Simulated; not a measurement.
## One input, then a changed one: HfS

First run: DFT, PBE, PAW with the program's default frozen-core files, scalar-relativistic.

Command: `dft run input.yaml --threads 1 --pin off --max-ram 2048MiB --backend cpu --events-out ev --progress --plain --runs-dir out` It took 14 s on 1 thread of Intel(R) Xeon(R) Platinum 8488C (Sapphire Rapids) (shared host), peak memory 0.57 GiB.

```yaml
crystal:
  lattice:
    - [3.3851959966, 0.0, 0.0]
    - [-1.6925979983, 2.9316657298, 0.0]
    - [0.0, 0.0, 3.42923596]
  atoms:
    - { symbol: Hf, position: [-0.02, -0.04, -0.03] }
    - { symbol: S, position: [0.6866666667, 0.3733333333, 0.53] }
kpoints:
  mp_grid: { grid: [10, 10, 9] }
scf:
  occupations: { method: fermi_dirac, width: 0.05 }
hamiltonian:
  xc: pbe
  pseudopotentials: { kind: paw }
output:
  forces: true
  stress: true
  eigenvalues: true
  efg: { contact_densities: true }
  populations: true
```

The cell is Materials Project entry mp-1206743, used as a structure alone.

This run: one bond, the shortest of the undistorted cell, set to 2.288 Å.

It converges in 7 SCF iterations at a pressure of 9.70 GPa, largest force 3.986 eV/Å, cutoff 420 eV.

A second run of a changed input logged this at its end:

```
Error: invalid value for `scf.mixing.beta`: must be finite and in (0, 1]; got 1.5
```

**Question.** What was wrong with the input?

**Answer.** The fault: mixing far too strong, by this change (others could give a like log):
```diff
   occupations: { method: fermi_dirac, width: 0.05 }
+  mixing: { algorithm: anderson, beta: 1.5, ndim: 1, preconditioner: none }
+  max_iter: 75
 hamiltonian:
```
